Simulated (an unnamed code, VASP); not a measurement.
# Yb in VASP and in the unnamed code

The input INCAR:

```
ALGO = Normal ; EDIFF = 1E-6
EDIFFG = -0.01 ; ENCUT = 600
GGA = PS ; IBRION = 2
ISIF = 3 ; ISMEAR = 0
LASPH = T ; LCHARG = F
LREAL = F ; LWAVE = F
NELM = 100 ; NSW = 50
PREC = Accurate ; SIGMA = 0.15
```

KPOINTS

```
k-points
0
Gamma
  8 8 8
```

Contents of POSCAR:

```
Yb
1.0
    0.0000000000      2.7431000000      2.7431000000
    2.7431000000      0.0000000000      2.7431000000
    2.7431000000      2.7431000000      0.0000000000
Yb
1
Direct
    0.0000000000      0.0000000000      0.0000000000
```

Input for the unnamed code:

```yaml
crystal:
  lattice:
    - [0.0, 2.7431, 2.7431]
    - [2.7431, 0.0, 2.7431]
    - [2.7431, 2.7431, 0.0]
  atoms:
    - { symbol: Yb, position: [0.0, 0.0, 0.0] }
basis:
  ecutwfc: 476.19925930478996
kpoints:
  mp_grid:
    grid: [8, 8, 8]
hamiltonian:
  xc: pbesol
  dispersion: none
scf:
  occupations:
    method: gaussian
    width: 0.15
relax:
  max_steps: 30
  cell: {}
```

Alike in both runs: task relaxation of cell and atoms; functional PBEsol; k mesh 8 × 8 × 8; occupations gaussian, width 0.15 eV; no spin polarisation.

|  | VASP | unnamed code |
| --- | --- | --- |
| version | VASP 6.6.1 | unnamed code |
| potentials or method | VASP PAW PBE potentials, release 64 (Yb) | plane waves, PAW |
| plane-wave cutoff (eV) | 600 | 476 |
| valence electrons in the cell | 24 | 24 |

VASP gave:

- relaxed volume (Å³/atom): 32.52
- relaxed cell length with the largest relative difference (Å): 3.583
- energy change over the relaxation (meV/atom): -122

Task: Which values does the unnamed code return?

Result: Relaxed volume (Å³/atom): 32.52; relaxed cell length with the largest relative difference (Å): 3.583; energy change over the relaxation (meV/atom): -108.

Caveats: the volume moved by over 15 %; the PAW data sets were made with another functional, which shifts forces and pressure a little (VASP); the volume moved by -21 % from the deposited cell, more than functionals usually miss. Spin polarisation is off, so any magnetic state and its effect on volume and gap are missing. The runs have no spin-orbit coupling, so splittings on Yb are missing.
